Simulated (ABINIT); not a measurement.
Input of an ABINIT 10.8.3 (patched build) run:

The input run.abi:

```
# Datasets: ground state, then fixed potential
ndtset 2

# Pseudopotentials
pp_dirpath "./"
pseudos "Hg.upf, S.upf"

# Structure
acell 3*1.0 Angstrom
rprim
     0.0000000000     2.9258500000     2.9258500000
     2.9258500000     0.0000000000     2.9258500000
     2.9258500000     2.9258500000     0.0000000000
ntypat 2
znucl 80 16
natom 2
typat 1 2
xred
     0.0000000000     0.0000000000     0.0000000000
     0.7500000000     0.7500000000     0.7500000000

# Plane-wave basis
ecut 816.341587 eV

# Exchange and correlation
ixc -1007

# Bands and occupations
occopt 3
tsmear 0.05 eV

# SCF cycle
nstep 100

# Output
iomode 3
prtwf 0
prteig 0
prtebands 0
enunit 1
prtden1 1

# Dataset 1
kptopt1 1
ngkpt1 8 8 8
nshiftk1 1
shiftk1 0.0 0.0 0.0
nband1 17
tolvrs1 1.0e-10

# Dataset 2: bands along G-X-W-K-G-L-U-W-L-K
iscf2 -2
getden2 1
nband2 21
nbdbuf2 2
tolwfr2 1.0e-12
kptopt2 -9
ndivsm2 8
prteig2 1
kptbounds2
     0.0000000000     0.0000000000     0.0000000000
     0.5000000000     0.0000000000     0.5000000000
     0.5000000000     0.2500000000     0.7500000000
     0.3750000000     0.3750000000     0.7500000000
     0.0000000000     0.0000000000     0.0000000000
     0.5000000000     0.5000000000     0.5000000000
     0.6250000000     0.2500000000     0.6250000000
     0.5000000000     0.2500000000     0.7500000000
     0.5000000000     0.5000000000     0.5000000000
     0.3750000000     0.3750000000     0.7500000000
```

Potentials or basis: PseudoDojo NC SR LDA v0.4.1 standard.

The run is started by

```bash
$ abinit run.abi > log 2>&1
```

Task: What does it give for the band gap on the k mesh?

Result: None (metal or under the smearing width).

Task: Estimate the pressure.

Result: -1.6 GPa.

Levels at the corners of the path, in eV from the Fermi level:
```
point  band 11  band 12  band 13  band 14  band 15  band 16
    Γ    -0.73    -0.06    -0.06    -0.06     5.79     5.79
    X    -5.01    -2.43    -2.43     3.03     3.15     8.17
    W    -5.31    -2.94    -2.43     3.66     5.06     6.49
    K    -5.25    -3.00    -1.97     3.13     4.47     7.79
    Γ    -0.73    -0.06    -0.06    -0.06     5.79     5.79
    L    -5.68    -1.05    -1.05     1.35     6.54     6.54
    U    -5.25    -3.00    -1.97     3.13     4.47     7.79
    W    -5.31    -2.94    -2.43     3.66     5.06     6.49
    L    -5.68    -1.05    -1.05     1.35     6.54     6.54
    K    -5.25    -3.00    -1.97     3.13     4.47     7.79
```

Caveat: spin-orbit coupling is left out, which moves the levels of the heavy elements.

Run time: the LDA-VWN band structure behind this (2 atoms in its input) took 3.3 min of wall time on one thread of Arm Neoverse V1. The host was shared with other jobs.
